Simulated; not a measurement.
## Y₂C: strain energy, fitted

Y₂C, R-3m, a = 3.607 Å, c = 18.418 Å. The structure is a Materials Project entry; whether it is the stable form wasn't checked. The program: PBE, PAW, 420 eV, Γ-centred 12×12×2 mesh on 9 atoms, Gaussian smearing 0.10 eV; no spin polarisation. Series: biaxial strain in the a-b plane, c and atoms relaxed; x is the strain in per cent. y is the free energy over the unstrained cell, V0 = 23.058 Å³/atom.

| x (%) | y (meV/atom) |
| --- | --- |
| -6.0 | ? |
| -4.0 | 44.93 |
| -2.0 | 11.06 |
| 0.0 | 0.00 |
| 2.0 | 9.90 |
| 4.0 | 38.73 |
| 6.0 | 84.31 |

Fit y = c2 x² + c3 x³ to the other rows, turn c2 into a modulus, and predict the missing energy.

Least squares on the rows shown. y = 2.6200 x² − 0.046720 x³. In eV per unit strain² c2 is 26.20; M is the biaxial modulus (E = M V0 ε²): 26.20 × 160.2 / (23.058) = 182 GPa. The unstrained cell keeps some stress along the strain, worth a slope of -0.11 meV/atom per %, which the form leaves out. At x = -6.0 the fit asked for gives 104.41 meV/atom. The run gave 103.35 meV/atom, so the fit is 1.06 meV/atom too high, 1 % of the span of the series, against an rms of 0.16 meV/atom on the fitted rows. The row lies outside the fitted range. With a term in x⁴ added, a fit to the same known rows predicts 105.30 meV/atom, further off still.

Wall time of the runs with 9 atoms in the input, where recorded: PBE single point, 27 s; PBE cell relaxation (6 runs), 2.3 to 3.8 min each. They ran on one thread (processor not recorded). Each time covers all that its run computed. The program was a development build.
